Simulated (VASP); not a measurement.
The system is TaAl3.

```
CELL_PARAMETERS angstrom
-1.92060 1.92060 4.27010
1.92060 -1.92060 4.27010
1.92060 1.92060 -4.27010
ATOMIC_POSITIONS crystal
Ta 0.50000 0.50000 0.00000
Al 0.25000 0.75000 0.50000
Al 0.75000 0.25000 0.50000
Al 0.00000 0.00000 0.00000
```

```yaml
Program: VASP 6.6.1
Task: single point
Functional: PBE
Potentials_or_basis: VASP PAW PBE potentials, release 64 (Ta_pv, Al)
Cutoff: 520 eV
k_mesh: 10 × 10 × 10
Occupations: fermi-dirac, width 0.05 eV
Spin: no spin polarisation
```

On this cell: pressure 1.7 GPa; largest force under 0.003 eV/Å; band gap on the k mesh none (metal or under the smearing width).

The same run follows on a disturbed copy (atoms moved at random, drawn with an rms of 0.05 Å):

```
Ta Al
1.0
    -1.92060    1.92060    4.27010
     1.92060   -1.92060    4.27010
     1.92060    1.92060   -4.27010
Ta Al
1 3
Direct
  0.49611 0.48527 0.99469
  0.25362 0.74723 0.50287
  0.74485 0.26540 0.51479
  0.98607 0.99450 0.99078
```

Task: What does the disturbed cell give?

Result: The energy (extrapolated to zero smearing) moves by +13.4 meV/atom; pressure 2.1 GPa; largest force 0.753 eV/Å; band gap on the k mesh none (metal or under the smearing width).

Forces on the atoms (eV/Å):
```
Ta   0.517 -0.395  0.379
Al   0.282 -0.210 -0.321
Al  -0.637  0.173 -0.210
Al  -0.162  0.433  0.152
```

Stress tensor (GPa, compression positive):
```
 2.22 -0.25  0.54
-0.25  2.17  0.18
 0.54  0.18  1.77
```

Time and hardware: of two timed runs behind this (PBE single point; inputs of 4 atoms), the shorter took 92 s of wall time and the longer 7.8 min, on one MPI rank of AMD EPYC 9R45 (Zen 5). Launch command: `mpirun -np 1 vasp_std > vasp.out`. The hosts were shared with other jobs, which can slow a run.
